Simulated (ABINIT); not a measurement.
Runs of ABINIT 10.8.3 (patched build) on LaBi. Symmetry: Fm-3m, No. 225, cubic system. The conventional cell has a = 6.565 Å, b = 6.565 Å, c = 6.565 Å, α = 90.00°, β = 90.00°, γ = 90.00°. Bi (site symmetry m-3m) is surrounded by 6 La at 3.28 Å. La (site symmetry m-3m) has 6 Bi at 3.28 Å as nearest neighbours. 

```csv
task,level,potentials or basis,k mesh,cutoff (eV),fine-grid cutoff,mesh quality,gap on the mesh (eV),pressure (GPa)
single point,PBEsol,JTH PAW PBE v2.0,9 × 9 × 9,680,1278.94 eV,not flagged,none,-0.4
single point,r2SCAN,JTH PAW PBE v2.0,3 × 3 × 3,816,1414.99 eV,coarse,none,(a)
single point,LDA,JTH PAW LDA v2.0,3 × 3 × 3,680,1278.94 eV,coarse,none,-
band structure,revPBE,JTH PAW PBE v2.0,7 × 7 × 7,680,1278.94 eV,not flagged,none,3.2
single point,PBEsol,JTH PAW PBE v2.0,6 × 6 × 6,680,1278.94 eV,not flagged,none,-0.3
band structure,LDA-PZ,JTH PAW LDA v2.0,7 × 7 × 7,680,1278.94 eV,not flagged,none,-
band structure,SOGGA,JTH PAW PBE v2.0,7 × 7 × 7,680,1278.94 eV,not flagged,none,(b)
single point,r2SCAN,JTH PAW PBE v2.0,6 × 6 × 6,816,1414.99 eV,not flagged,none,2.5
```

Alike in all rows: no spin polarisation; cell as given; smearing fermi-dirac 0.05 eV.

Q: Fill in the values left out.

A: (a) 2.8; (b) -1.0.

Caveats: some runs use coarse meshes; spin-orbit coupling is left out, which moves the levels of the heavy elements; the PAW data sets were made with another functional, which shifts forces and pressure a little (some runs).

A k mesh can miss the band edges, and the runs leave out spin-orbit coupling on Bi, La.

A gap of «none» marks a metal or a gap under the smearing width.

Runs at the PBE level aren't shown here.

Wall-clock times with 2 atoms in the input: LDA single point, 14 s; PBEsol single point (2 runs), 46 to 98 s each; r2SCAN single point (2 runs), 57 s to 3.2 min each; revPBE band structure, 4 min; LDA-PZ band structure, 6.1 min; SOGGA band structure, 7.3 min. They ran on one thread of Arm Neoverse V1 or Arm Neoverse V2. Launch command: `abinit run.abi > log 2>&1`. The times give a sense of scale, and aren't a controlled comparison. The hosts were shared, so the times are rough.
